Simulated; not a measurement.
**Pb: how the settings move a single-point run**

Aim: see which settings change the result for Pb, by how much, and at what cost.

Program: an electronic-structure code. Level of theory: reference: DFT, r2SCAN, all-electron LAPW, scalar-relativistic. These are calculated values, not measurements.

## 1. Starting point

The structure is cubic, space group Fm-3m (No. 225). The conventional cell has a = 4.990 Å, b = 4.990 Å, c = 4.990 Å, α = 90.00°, β = 90.00°, γ = 90.00°. Pb (site symmetry m-3m) is surrounded by 12 Pb at 3.53 Å.

Structure file:

```cif
data_structure
_symmetry_space_group_name_H-M 'P 1'
_symmetry_Int_Tables_number 1
_cell_length_a 3.5281
_cell_length_b 3.5281
_cell_length_c 3.5281
_cell_angle_alpha 60.000
_cell_angle_beta 60.000
_cell_angle_gamma 60.000
_cell_volume 31.05
loop_
_atom_site_label
_atom_site_type_symbol
_atom_site_fract_x
_atom_site_fract_y
_atom_site_fract_z
_atom_site_occupancy
Pb1 Pb 0.00000 0.00000 0.00000 1
```

## 2. Baseline

The input, input.yaml:

```yaml
crystal:
  lattice:
    - [0.0, 2.4947547435, 2.4947547435]
    - [2.4947547435, 0.0, 2.4947547435]
    - [2.4947547435, 2.4947547435, 0.0]
  atoms:
    - { symbol: Pb, position: [0.0, 0.0, 0.0] }
kpoints:
  mp_grid: { grid: [13, 13, 13] }
  band_path:
    path:
      - [0.0, 0.0, 0.0]
      - [0.5, 0.0, 0.5]
      - [0.625, 0.25, 0.625]
      - [0.375, 0.375, 0.75]
      - [0.0, 0.0, 0.0]
      - [0.5, 0.5, 0.5]
      - [0.5, 0.25, 0.75]
      - [0.5, 0.0, 0.5]
    npoints: 5
scf:
  occupations: { method: fermi_dirac, width: 0.05 }
hamiltonian:
  xc: r2scan
  pseudopotentials: { kind: all_electron, lapw: { basis_error: 0.001 } }
output:
  forces: true
  stress: true
  eigenvalues: true
```

Started as:

```
$ dft run input.yaml --threads 1 --pin off --max-ram 2048MiB --backend cpu --events-out ev --progress --plain --runs-dir out
```

## 3. Changing settings: occupations.method methfessel_paxton, occupations.width 0.001, n_extra_bands 4

Edit input.yaml of step 2 so:

```diff
@@ -21,3 +21,4 @@
 scf:
-  occupations: { method: fermi_dirac, width: 0.05 }
+  occupations: { method: methfessel_paxton, width: 0.001 }
+  n_extra_bands: 4
 hamiltonian:
```

Q: Predict the outcome of this session. Wanted: for each run, ending; energy change; pressure; gap; force.

As calculated:

| run | ending | energy change | pressure (GPa) | gap (eV) | force (eV/Å) | cycles | time |
| --- | --- | --- | --- | --- | --- | --- | --- |
| reference | converged | 0 | 0.1 | 0.00 | 0.00 | 9 | 12 s |
| 1: occupations.method methfessel_paxton, occupations.width 0.001, n_extra_bands 4 | converged | -0.2 meV/atom (σ→0) | 0.1 | 0.00 | 0.00 | 10 | 14 s |

Residual by cycle in the longest SCF loop of each run; runs are numbered as in the table. The quantity is the density residual dr2, in eV.

| cycle | reference | run 1 |
| --- | --- | --- |
| 1 | 0.00199 | 0.00208 |
| 2 | 0.00128 | 0.00317 |
| 3 | 6.9e-4 | 0.00107 |
| 4 | 3.4e-4 | 4.2e-4 |
| 5 | 6.6e-5 | 9.0e-5 |
| 6 | 2.0e-6 | 1.4e-5 |
| 7 | 4.1e-7 | 1.8e-6 |
| 8 | 4.2e-8 | 2.1e-7 |
| 9 | 2.0e-9 | 6.4e-8 |
| 10 | - | 4.2e-9 |

**Reading.** Changing the smearing leaves the energy as it was (-0.2 meV/atom). Cost: 10 SCF cycles against 9.

Time and hardware: of two timed runs behind this, the shorter needed 12 s of wall time and the longer 14 s, on one thread of Arm Neoverse V1. The hosts were shared with other jobs. The program was a development build.
